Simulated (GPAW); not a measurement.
This GPAW 26.7.0 run on MgSe needs a look.

File run.py:

```python
import json
import numpy as np
import spglib
from ase.constraints import FixSymmetry
from ase.io import read, write
from ase.optimize import BFGS
from ase.stress import full_3x3_to_voigt_6_stress, voigt_6_to_full_3x3_strain, voigt_6_to_full_3x3_stress
from ase.units import GPa
from gpaw import GPAW, PW, setup_paths

setup_paths.insert(0, '.')

atoms = read('MgSe.xyz')

calc = GPAW(mode=PW(800),
            xc='PBEsol',
            kpts={'size': (4, 4, 4), 'gamma': True},
            occupations={'name': 'fermi-dirac', 'width': 0.05},
            nbands=16,
            convergence={'density': 1e-06, 'eigenstates': 1e-09},
            maxiter=75,
            smearing=2,
            txt='gpaw.txt')
atoms.calc = calc
atoms.set_constraint(FixSymmetry(atoms))
BFGS(atoms, trajectory='relax.traj', logfile='-').run(fmax=0.005, steps=40)
atoms.set_constraint()
energy = atoms.get_potential_energy()
forces = atoms.get_forces()
stress = atoms.get_stress()
calc.write('gs.gpw')
write('result.traj', atoms)
print('Cell:', atoms.cell.cellpar().round(4))
print(atoms.get_scaled_positions().round(5))

gpts = tuple(int(n) for n in calc.get_number_of_grid_points())
cell = atoms.cell[:].T
dataset = spglib.get_symmetry((atoms.cell[:], atoms.get_scaled_positions(), atoms.numbers), symprec=1e-4)
rotations = [cell @ w @ np.linalg.inv(cell) for w in dataset['rotations']]
strains, clamped, relaxed = [], [], []
for v in [0, 3]:
    for e in (-0.005, 0.005):
        voigt = np.zeros(6)
        voigt[v] = e
        F = voigt_6_to_full_3x3_strain(voigt)
        a = atoms.copy()
        a.set_cell(atoms.cell[:] @ F, scale_atoms=True)
        c = GPAW(mode=PW(800),
                 xc='PBEsol',
                 kpts={'size': (4, 4, 4), 'gamma': True},
                 occupations={'name': 'fermi-dirac', 'width': 0.05},
                 nbands=16,
                 convergence={'density': 1e-06, 'eigenstates': 1e-09},
                 maxiter=75,
                 smearing=2,
                 gpts=gpts,
                 txt=f'strain-{v}{e:+.3f}.txt')
        a.calc = c
        s0 = s1 = a.get_stress() - stress
        BFGS(a, logfile=None).run(fmax=0.003, steps=25)
        s1 = a.get_stress() - stress
        print(v, e, 'clamped', (s0 / GPa).round(3), 'relaxed', (s1 / GPa).round(3), flush=True)
        for R in rotations:  # images under the point group
            eps = R @ (F - np.eye(3)) @ R.T
            strains.append(full_3x3_to_voigt_6_stress(eps) * [1, 1, 1, 2, 2, 2])
            for s, rows in ((s0, clamped), (s1, relaxed)):
                rows.append(full_3x3_to_voigt_6_stress(R @ voigt_6_to_full_3x3_stress(s) @ R.T))

C0, C = (np.linalg.lstsq(np.array(strains), np.array(s), rcond=None)[0].T / GPa for s in (clamped, relaxed))
print('Clamped-ion Cij (GPa):')
print(C0.round(1))
print('Relaxed-ion Cij (GPa):')
print(C.round(1))
json.dump({'clamped': C0.tolist(), 'relaxed': C.tolist()}, open('elastic.json', 'w'))
```

MgSe.xyz

```xyz
2
Lattice="0.0000000000 2.7255000000 2.7255000000 2.7255000000 0.0000000000 2.7255000000 2.7255000000 2.7255000000 0.0000000000" Properties=species:S:1:pos:R:3 pbc="T T T"
Se     2.7255000000      2.7255000000      2.7255000000
Mg     0.0000000000      0.0000000000      0.0000000000
```

Potentials or basis: PAW data sets generated in the run's folder for this functional, pw.

Run with:

```bash
$ gpaw-setup -f PBEsol Mg Se
$ OMP_NUM_THREADS=1 python run.py
```

gpaw.txt:

```text
Traceback (most recent call last):
  File "run.py", line 15, in <module>
  File "__init__.py", line 240, in GPAW
TypeError: GPAW() got an unexpected keyword argument 'smearing'
```

Task: How did it end, and where is the flaw?

Result: The program refused the input. The input holds a flaw that was put in on purpose: keyword that the code doesn't know (smearing = 2).

The PBEsol elastic-constant run behind this (2 atoms in its input) lasted 2.9 s of wall time on one thread of Arm Neoverse V1. The host was shared with other jobs, which can slow a run.
